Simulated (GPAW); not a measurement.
Runs of GPAW 26.7.0 on LaS. It takes space group Fm-3m (No. 225, cubic). The conventional cell has a = 5.854 Å, b = 5.854 Å, c = 5.854 Å, α = 90.00°, β = 90.00°, γ = 90.00°. La (site symmetry m-3m) has 6 S at 2.93 Å as nearest neighbours. S (site symmetry m-3m) is surrounded by 6 La at 2.93 Å. 

```csv
task,level,potentials or basis,cell,smearing,band path,band points,optimizer,fmax,max steps,gap on the mesh (eV),pressure (GPa)
band structure,LDA,"the program's PAW data sets (release 1.2.1) made for this functional, pw",as given,fermi-dirac 0.05 eV,"GXWKGLUWLK,UX",60,-,-,-,-,-3.7
relaxation of cell and atoms,PBE,"GPAW PAW data sets (gpaw-data 1.2.1), pw",relaxed to 5 GPa,fermi-dirac 0.05 eV,-,-,BFGS,0.05 eV/Å,100,none,5.1
band structure,PBE,"GPAW PAW data sets (gpaw-data 1.2.1), pw",as given,fermi-dirac 0.05 eV,"GXWKGLUWLK,UX",80,-,-,-,-,1.4
single point,PBE,"GPAW PAW data sets (gpaw-data 1.2.1), pw",as given,gaussian 0.019 eV,-,-,-,-,-,none,1.4
single point,PBE,"GPAW PAW data sets (gpaw-data 1.2.1), pw",as given,gaussian 0.014 eV,-,-,-,-,-,none,1.4
relaxation of cell and atoms,LDA,"the program's PAW data sets (release 1.2.1) made for this functional, pw",relaxed,fermi-dirac 0.05 eV,-,-,BFGS,0.05 eV/Å,60,none,0.2
single point,PBE,"GPAW PAW data sets (gpaw-data 1.2.1), pw",as given,gaussian 0.018 eV,-,-,-,-,-,none,1.4
band structure,r2SCAN,"GPAW PAW data sets (gpaw-data 1.2.1), pw",as given,fermi-dirac 0.05 eV,"GXWKGLUWLK,UX",60,-,-,-,-,(a)
single point,PBE,"GPAW PAW data sets (gpaw-data 1.2.1), pw",as given,gaussian 0.021 eV,-,-,-,-,-,none,1.4
single point,PBE,"GPAW PAW data sets (gpaw-data 1.2.1), pw",as given,gaussian 0.012 eV,-,-,-,-,-,none,1.4
single point,PBE,"GPAW PAW data sets (gpaw-data 1.2.1), pw",as given,gaussian 0.024 eV,-,-,-,-,-,none,1.4
single point,PBE,"GPAW PAW data sets (gpaw-data 1.2.1), pw",as given,gaussian 0.016 eV,-,-,-,-,-,none,1.4
```

Alike in all rows: no spin polarisation; k mesh 8 × 8 × 8; cutoff (eV) 800.

Q: Estimate the missing entries.

A: (a) 1.7.

Caveats: one-centre terms of the f shell are cut off; spin-orbit coupling is left out, which moves the levels of the heavy elements (some runs); the real-space grid changes only in steps as the cell moves (some runs); the PAW data sets were made with another functional, which shifts forces and pressure a little (some runs).

A k mesh can miss the band edges, and the runs leave out spin-orbit coupling on La.

A gap of «none» marks a metal or a gap under the smearing width.

Wall-clock times with 2 atoms in the input: PBE single point (7 runs), 32 to 33 s each; LDA band structure, 91 s; LDA cell relaxation, 92 s; PBE cell relaxation, 96 s; PBE band structure, 1.9 min; r2SCAN band structure, 5.9 min. They ran on one thread of Arm Neoverse V1. Each time covers all that its run computed. The hosts were shared with other jobs, which can slow a run.
